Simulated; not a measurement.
A plane-wave DFT run (scalar-relativistic PAW potentials unless the input names others): input and command.

```yaml
crystal:
  lattice:
    - [4.6255804284, 0.0, 0.0]
    - [0.0, 4.6255804284, 0.0]
    - [0.0, 0.0, 27.1769482195]
  atoms:
    - { symbol: Sn, position: [0.0, 0.5, 0.3127650659] }
    - { symbol: Sn, position: [0.0, 0.0, 0.3729406835] }
    - { symbol: Sn, position: [0.5, 0.0, 0.4331163011] }
    - { symbol: Sn, position: [0.5, 0.5, 0.4933445288] }
    - { symbol: Sn, position: [0.0, 0.5, 0.5542480437] }
    - { symbol: Sn, position: [0.0, 0.0, 0.6129462579] }
    - { symbol: Co, position: [0.0, 0.0, 0.7004444914], spin: 3.0 }
basis:
  ecutwfc: 420
  ecutrho_ratio: 6
kpoints:
  mp_grid: { grid: [6, 6, 1] }
hamiltonian:
  xc: pbesol
scf:
  occupations: { method: gaussian, width: 0.1 }
output:
  forces: true
  eigenvalues: true
magnetization:
  spin_polarized: true
efield:
  axis: 3
  dipole_correction: true
  ramp_width: 0.04
```

```bash
dft run input.yaml --threads 1 --pin off --max-ram 2560MiB --backend cpu --events-out ev --progress --plain --runs-dir out
```

Abridged log:
```
Pseudopotentials: kind: paw
Pseudopotential: Sn, paw, valence charge 14, recommended cutoff 420 eV (normal)
Pseudopotential: Co, paw, valence charge 17, recommended cutoff 420 eV (normal)
Functional definition: PBEsol
Crystal: 7 atoms, lattice volume = 581.478 Å³
Basis set: ecut = 420 eV, 11387 PW (Γ), exchange–correlation on 80×80×450 points (8 copies of the dense FFT grid, shifted against one another)
Bands: 63, of which v1, the nominal top of the filled ones, is band 51 counted from 1 (50 counted from 0)
Symmetry: 4 space group operations
k-points: 16 of 36
Initial density: superposition of atomic densities (neutral atoms: chi_scale 0, normalization atom)
Starting moments: Σ|m| = 3 μB on 1 of 7 sites
Initial wavefunctions: pseudopotential atomic-orbital guess
Functional: x = pbesol(κ = 0.804, μ = 0.12345679), c = pbesol(β = 0.046)
SCF iter   1: F=—  HF=-40784.575869 eV  |F-HF|=—  |Δ(HF+E_count)|=         —  Δρ=2.51e-2 (↑9.15e-3 ↓2.51e-2) dr2=5.14e0  dr2_m=1.09e0  M=1.999 μB ∫|m|=2.304 μB  β_m=0.90  ethr=3.10e-3  p=0.000 e·Å  D=4.72e-7 V/Å  ΔV_dip= 0.00 eV  dr2_dipole=2.74e-1  V_vac-E_F(+/−)=5.30/5.30 eV  ⟨swp⟩=8.4  Hψ=8551  notcnv=0  defer=2
Mixer restart at iter 1: flushing history
efield: sawtooth ramp at fractional position 0.9866 (placed from the atoms, in the widest stretch of the axis that holds none; the zero of the levels goes with the place), width 0.0400; the density the first Hamiltonian is built on has a dipole p = 0.000 e·Å; the dipole correction subtracts the counter field D = 4.72e-7 V/Å, which shifts the + side's vacuum level by  0.00 eV against the − side's; the planar-averaged density in the ramp window peaks in size at 4.9e-7 e/Å³
spin=Collinear: LDOS preconditioning applied to the charge; magnetization (m = ρ↑ − ρ↓) channel mixes plain (no charge-response kernel on spin).
SCF iter   2: F=—  HF=-40784.473021 eV  |F-HF|=—  |Δ(HF+E_count)|=   1.03e-1  Δρ=8.41e-3 (↑5.48e-3 ↓8.41e-3) dr2=1.93e0  dr2_m=3.44e-2  M=1.969 μB ∫|m|=2.326 μB  β_m=0.40  ethr=3.10e-3  p=0.075 e·Å  D=2.34e-2 V/Å  ΔV_dip=-0.64 eV  dr2_dipole=7.80e-2  V_vac-E_F(+/−)=4.52/5.16 eV  ⟨swp⟩=2.5  Hψ=3584  notcnv=0  defer=120
density mixer auto → msr1: a metal under ldos (density of states about μ 1.21 of a free-electron gas's, 88 screened modes)
SCF iter   3: F=—  HF=-40784.761141 eV  |F-HF|=—  |Δ(HF+E_count)|=   2.88e-1  Δρ=6.79e-3 (↑3.88e-3 ↓6.79e-3) dr2=3.17e-1  dr2_m=8.34e-2  M=1.949 μB ∫|m|=2.307 μB  β_m=0.70  ethr=1.91e-3  p=0.145 e·Å  D=4.52e-2 V/Å  ΔV_dip=-1.23 eV  dr2_dipole=2.28e-4  V_vac-E_F(+/−)=3.72/4.94 eV  ⟨swp⟩=3.0  Hψ=2939  notcnv=0  defer=130
SCF iter   4: F=—  HF=-40785.108174 eV  |F-HF|=—  |Δ(HF+E_count)|=   3.47e-1  Δρ=1.84e-3 (↑1.84e-3 ↓1.66e-3) dr2=8.60e-2  dr2_m=8.34e-3  M=2.000 μB ∫|m|=2.267 μB  β_m=0.69  ethr=3.14e-4  p=0.138 e·Å  D=4.30e-2 V/Å  ΔV_dip=-1.17 eV  dr2_dipole=1.59e-2  V_vac-E_F(+/−)=3.57/4.74 eV  ⟨swp⟩=2.7  Hψ=4253  notcnv=0  defer=146
SCF iter   5: F=—  HF=-40785.106426 eV  |F-HF|=—  |Δ(HF+E_count)|=   1.75e-3  Δρ=1.42e-3 (↑9.70e-4 ↓1.42e-3) dr2=9.37e-3  dr2_m=6.02e-3  M=1.990 μB ∫|m|=2.244 μB  β_m=0.83  ethr=8.51e-5  p=0.153 e·Å  D=4.75e-2 V/Å  ΔV_dip=-1.29 eV  dr2_dipole=3.21e-3  V_vac-E_F(+/−)=3.40/4.69 eV  ⟨swp⟩=2.0  Hψ=2519  notcnv=0  defer=146
SCF iter   6: F=—  HF=-40785.110549 eV  |F-HF|=—  |Δ(HF+E_count)|=   4.12e-3  Δρ=5.93e-4 (↑5.93e-4 ↓3.40e-4) dr2=4.63e-3  dr2_m=4.42e-4  M=2.003 μB ∫|m|=2.246 μB  β_m=0.80  ethr=9.28e-6  p=0.155 e·Å  D=4.82e-2 V/Å  ΔV_dip=-1.31 eV  dr2_dipole=1.31e-4  V_vac-E_F(+/−)=3.38/4.69 eV  ⟨swp⟩=2.0  Hψ=3556  notcnv=0  defer=146
SCF iter   7: F=—  HF=-40785.110291 eV  |F-HF|=—  |Δ(HF+E_count)|=   2.58e-4  Δρ=1.95e-4 (↑1.86e-4 ↓1.95e-4) dr2=5.86e-4  dr2_m=5.31e-5  M=2.017 μB ∫|m|=2.251 μB  β_m=0.70  ethr=4.58e-6  p=0.157 e·Å  D=4.88e-2 V/Å  ΔV_dip=-1.33 eV  dr2_dipole=1.05e-4  V_vac-E_F(+/−)=3.36/4.69 eV  ⟨swp⟩=2.0  Hψ=3625  notcnv=0  defer=146
SCF iter   8: F=—  HF=-40785.110234 eV  |F-HF|=—  |Δ(HF+E_count)|=   5.69e-5  Δρ=1.03e-4 (↑5.30e-5 ↓1.03e-4) dr2=6.45e-5  dr2_m=2.37e-5  M=2.023 μB ∫|m|=2.256 μB  β_m=0.85  ethr=5.80e-7  p=0.157 e·Å  D=4.89e-2 V/Å  ΔV_dip=-1.33 eV  dr2_dipole=8.44e-6  V_vac-E_F(+/−)=3.36/4.69 eV  ⟨swp⟩=2.0  Hψ=3478  notcnv=0  defer=146
   ...
SCF iter  12: F=—  HF=-40785.110338 eV  |F-HF|=—  |Δ(HF+E_count)|=   7.85e-7  Δρ=2.88e-6 (↑2.88e-6 ↓2.40e-6) dr2=7.29e-8  dr2_m=2.44e-8  M=2.042 μB ∫|m|=2.270 μB  β_m=0.90  ethr=3.55e-10  p=0.157 e·Å  D=4.88e-2 V/Å  ΔV_dip=-1.33 eV  dr2_dipole=1.49e-8  V_vac-E_F(+/−)=3.36/4.69 eV  ⟨swp⟩=2.5  Hψ=3667  notcnv=0  defer=146
SCF iter  13: F=—  HF=-40785.110338 eV  |F-HF|=—  |Δ(HF+E_count)|=   1.53e-7  Δρ=1.77e-6 (↑1.77e-6 ↓1.40e-6) dr2=3.19e-8  dr2_m=1.10e-8  M=2.042 μB ∫|m|=2.270 μB  β_m=0.95  ethr=7.22e-11  p=0.157 e·Å  D=4.88e-2 V/Å  ΔV_dip=-1.33 eV  dr2_dipole=7.90e-9  V_vac-E_F(+/−)=3.36/4.69 eV  ⟨swp⟩=2.1  Hψ=3522  notcnv=0  defer=146
SCF iter  14: F=—  HF=-40785.110338 eV  |F-HF|=—  |Δ(HF+E_count)|=   8.53e-8  Δρ=3.96e-6 (↑1.21e-6 ↓3.96e-6) dr2=2.07e-7  dr2_m=1.56e-8  M=2.042 μB ∫|m|=2.270 μB  β_m=0.91  ethr=3.16e-11  p=0.157 e·Å  D=4.88e-2 V/Å  ΔV_dip=-1.33 eV  dr2_dipole=4.42e-8  V_vac-E_F(+/−)=3.36/4.69 eV  ⟨swp⟩=2.4  Hψ=3659  notcnv=0  defer=146
SCF iter  15: F=-40785.110338 eV  HF=-40785.110338 eV  |F-HF|=3.79e-9  |Δ(HF+E_count)|=   1.48e-8  Δρ=7.61e-7 (↑7.61e-7 ↓5.68e-7) dr2=1.11e-8  dr2_m=7.94e-10  M=2.042 μB ∫|m|=2.271 μB  ethr=3.16e-11  p=0.157 e·Å  D=4.88e-2 V/Å  ΔV_dip=-1.33 eV  dr2_dipole=7.18e-10  V_vac-E_F(+/−)=3.36/4.69 eV  ⟨swp⟩=12.6  Hψ=9248  notcnv=0
SCF 1 converged in 15 iterations: F = -40785.110338 eV  dr2 = 1.11e-8
Symmetry: 2 space group operations
k-points: 20 of 36
Initial density: read from a saved state, or passed on in memory by an earlier SCF of this step, an earlier step, the calling program or the single point that the run made first
Starting moments: Σ|m| = 3 μB on 1 of 7 sites; this step starts from the density that it was given
Initial wavefunctions: those read from a saved state, or passed on in memory by an earlier step or the calling program
SCF iter   1: F=—  HF=-40785.110338 eV  |F-HF|=—  |Δ(HF+E_count)|=         —  Δρ=7.61e-7 (↑7.61e-7 ↓5.67e-7) dr2=1.11e-8  dr2_m=7.95e-10  M=2.042 μB ∫|m|=2.271 μB  ethr=1.10e-11  p=0.157 e·Å  D=4.88e-2 V/Å  ΔV_dip=-1.33 eV  dr2_dipole=7.17e-10  V_vac-E_F(+/−)=3.36/4.69 eV  ⟨swp⟩=1.0  Hψ=12040  notcnv=0
efield: sawtooth ramp at fractional position 0.9866 (kept from the solve that this one continues, or follows in the run), width 0.0400; the density the first Hamiltonian is built on has a dipole p = 0.157 e·Å; the dipole correction subtracts the counter field D = 4.88e-2 V/Å, which shifts the + side's vacuum level by -1.33 eV against the − side's; the planar-averaged density in the ramp window peaks in size at 3.6e-7 e/Å³
spin=Collinear: LDOS preconditioning applied to the charge; magnetization (m = ρ↑ − ρ↓) channel mixes plain (no charge-response kernel on spin).
SCF iter   2: F=—  HF=-40785.110339 eV  |F-HF|=—  |Δ(HF+E_count)|=   5.34e-7  Δρ=3.87e-5 (↑4.26e-6 ↓3.87e-5) dr2=3.12e-5  dr2_m=1.67e-6  M=2.043 μB ∫|m|=2.272 μB  β_m=0.30  ethr=1.10e-11  p=0.157 e·Å  D=4.88e-2 V/Å  ΔV_dip=-1.33 eV  dr2_dipole=1.41e-5  V_vac-E_F(+/−)=3.36/4.69 eV  ⟨swp⟩=1.0  Hψ=9199  notcnv=0
density mixer auto → msr1: a metal under ldos (density of states about μ 0.80 of a free-electron gas's, 88 screened modes)
SCF iter   3: F=—  HF=-40785.110338 eV  |F-HF|=—  |Δ(HF+E_count)|=   5.56e-7  Δρ=2.84e-5 (↑6.24e-6 ↓2.84e-5) dr2=2.16e-5  dr2_m=6.74e-7  M=2.043 μB ∫|m|=2.272 μB  β_m=0.59  ethr=1.10e-11  p=0.157 e·Å  D=4.88e-2 V/Å  ΔV_dip=-1.33 eV  dr2_dipole=9.92e-6  V_vac-E_F(+/−)=3.36/4.69 eV  ⟨swp⟩=1.0  Hψ=7122  notcnv=0
SCF iter   4: F=—  HF=-40785.110337 eV  |F-HF|=—  |Δ(HF+E_count)|=   1.48e-6  Δρ=1.30e-5 (↑1.30e-5 ↓4.38e-6) dr2=9.27e-7  dr2_m=3.40e-7  M=2.043 μB ∫|m|=2.271 μB  β_m=0.78  ethr=1.10e-11  p=0.157 e·Å  D=4.89e-2 V/Å  ΔV_dip=-1.33 eV  dr2_dipole=2.46e-7  V_vac-E_F(+/−)=3.36/4.69 eV  ⟨swp⟩=1.0  Hψ=7600  notcnv=0
SCF converged after 15 iterations
Magnetization: 2.0422 μB (51.5211 up, 49.4789 down)
Absolute magnetization: 2.2766 μB (∫|ρ↑−ρ↓|, with the PAW one-centre terms)
Spin contamination: 0.1435 ħ² per cell (⟨S²⟩ above its minimum at these occupations)
Per-site moments (μB) at R_I (Å): [(0.01939464, 1.16843840), (0.00144363, 1.16843840), (0.00889483, 1.16843840), (-0.00058283, 1.16877901), (-0.00426884, 1.15895498), (-0.01538937, 0.98089817), (1.81658843, 0.98089817)]
Free energy (F): -40785.110338 eV
Harris-Foulkes:  -40785.110338 eV  (|F-HF|=3.79e-9)
Internal energy: -40785.080052 eV  (E = F + TS)
E sigma→0 (E₀):  -40785.095195 eV
Entropy (-TS):   -0.030287 eV (-4.327 meV/atom)
Fermi energy:    0.443527 eV
Dipole field:    D = 0.048824 V/Å  (p = 0.156894 e·Å, saw-weighted, corrected)
Work function:   Φ+ = 3.3641 eV   Φ− = 4.6909 eV
Levels:          The Fermi level and band energies are counted from a zero that moves with the ramp; work functions are not
--- Forces (eV/Å), atoms counted from 1 ---
  atom   1  Sn     0.00000000     0.00000000    -0.20809103
  atom   2  Sn     0.00000000     0.00000000     0.16788284
  atom   3  Sn     0.00000000     0.00000000     0.03900775
  atom   4  Sn     0.00000000     0.00000000    -0.00229349
  atom   5  Sn     0.00000000     0.00000000     0.00228045
  atom   6  Sn     0.00000000     0.00000000     0.00337999
  atom   7  Co     0.00000000     0.00000000    -0.00210900
```

Apart from outputs, empty bands and the relaxation, which only the reference makes, the input differs from a reference run on usual settings in basis.ecutrho_ratio: not typed → 6. The reference, at the same geometry, ended its own course with largest force 0.208 eV/Å (on an atom or along a direction that it held fixed), no gap on the mesh. This run converged in 19 SCF iterations with an energy at zero smearing within 0.01 meV/atom of the reference's, largest force 0.208 eV/Å, no gap on the mesh.

It took 5.7 min on 1 thread of Intel(R) Xeon(R) Processor @ 2.70GHz (shared host), peak memory 1.5 GiB.